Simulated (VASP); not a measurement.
**ScCuS2 under changes of volume**

One of the cells (18.769 Å³/atom); the others are scaled copies at fixed shape and fractional positions:

```
Cu Sc S
1.0
     3.75802    0.00000    0.00000
    -1.87901    3.25454    0.00000
     0.00000    0.00000    6.13839
Cu Sc S
1 1 2
Cartesian
  0.0000 2.1697 2.5327
  0.0000 0.0000 0.0000
  1.8790 1.0848 1.5604
  0.0000 2.1697 4.7634
```

```yaml
Program: VASP 6.6.1
Functional: PBE
Potentials_or_basis: VASP PAW PBE potentials, release 64 (Cu, Sc_sv, S)
Cutoff: 520 eV
k_mesh: 8 × 8 × 5
Occupations: fermi-dirac, width 0.05 eV
Spin: no spin polarisation
```

```tsv
volume (Å³/atom)	energy over the lowest point (meV/atom)	pressure (GPa)	gap on the mesh (eV)	largest force (eV/Å)
17.297	21.53	6.6	0.87	0.532
17.665	9.01	4.2	0.89	0.487
18.033	1.58	2.1	0.91	0.445
18.769	0.00	-1.4	0.94	0.368
19.137	?	?	?	?
19.505	13.25	-4.3	0.95	0.412
```

**Question.** What does the run at 19.137 Å³/atom give?

**Answer.** Energy over the lowest point 4.96 meV/atom; pressure -2.9 GPa; gap on the mesh 0.95 eV; largest force 0.360 eV/Å.

Worked out: A Birch-Murnaghan fit of order 3 (a polynomial in V^(-2/3)) to the other rows has its minimum at 18.47 Å³/atom with B0 = V·E''(V) = 88 GPa and B' = 4.3 at fixed shape and positions, which overstates the stiffness. It gives 4.96 meV/atom at 19.137 Å³/atom, against the run's 4.96, and -dE/dV = -2.9 GPa, against -2.9. 

Energies are extrapolated to zero smearing.

Caveats: an odd mesh through Γ misses points on the zone boundary, where band edges often lie.

Cost: 6 timed runs behind this (PBE equation of state; inputs of 4 atoms) needed 46 to 86 s of wall time each (median 68 s), on one MPI rank of Intel Xeon Platinum 8559C (Emerald Rapids). Launch command: `mpirun -np 1 vasp_std > vasp.out`. The hosts were shared, so the times are rough.
